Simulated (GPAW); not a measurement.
SiC (Moissanite):

```
CELL_PARAMETERS angstrom
3.07600 0.00000 0.00000
-1.53800 2.66389 0.00000
0.00000 0.00000 5.04800
ATOMIC_POSITIONS crystal
Si 0.66667 0.33333 0.50000
Si 0.33333 0.66667 0.00000
C 0.66667 0.33333 0.88500
C 0.33333 0.66667 0.38500
```

| Property | Result |
| --- | --- |
| Program | GPAW 26.7.0 |
| Task | relaxation of cell and atoms |
| Functional | RPBE |
| Dispersion | D3(BJ) |
| Potentials or basis | the program's PAW data sets (release 1.2.1) made for this functional |
| Cutoff | 800 eV |
| Basis | pw |
| k mesh | 7 × 7 × 4 |
| Occupations | fermi-dirac, width 0.05 eV |
| Spin | no spin polarisation |

At the start: pressure -13.9 GPa; volume 10.34 Å³/atom.

How do energy, volume and symmetry change on relaxing?

Over 5 steps the energy falls by 38.3 meV/atom and the volume is 9.69 Å³/atom (-6.3 %); space group P6_3mc (No. 186, to 0.05 Å).

The path:
```
step  energy change (eV)  largest force (eV/Å)  pressure (GPa)  volume (Å³)
   1              0.0000                0.7674          -13.87        41.36
   2             -0.0589                0.4201          -12.20        40.97
   3             -0.1247                0.5399           -5.52        39.70
   4             -0.1394                0.3230           -4.38        39.50
   5             -0.1533                0.0012            0.15        38.76
```

Final structure:
```xyz
4
Lattice="3.0116 0.0000 0.0000 -1.5058 2.6081 0.0000 0.0000 0.0000 4.9351" Properties=species:S:1:pos:R:3 pbc="T T T"
Si    1.5058    0.8694    2.4900
Si    0.0000    1.7387    0.0224
C     1.5058    0.8694    4.3452
C     0.0000    1.7387    1.8776
```

Caveat: the real-space grid changes only in steps as the cell moves.

Timing: the RPBE+D3(BJ) cell relaxation behind this (4 atoms in its input) took 28 s of wall time on one thread of AMD EPYC 9R45 (Zen 5). The host was shared with other jobs, which can slow a run.
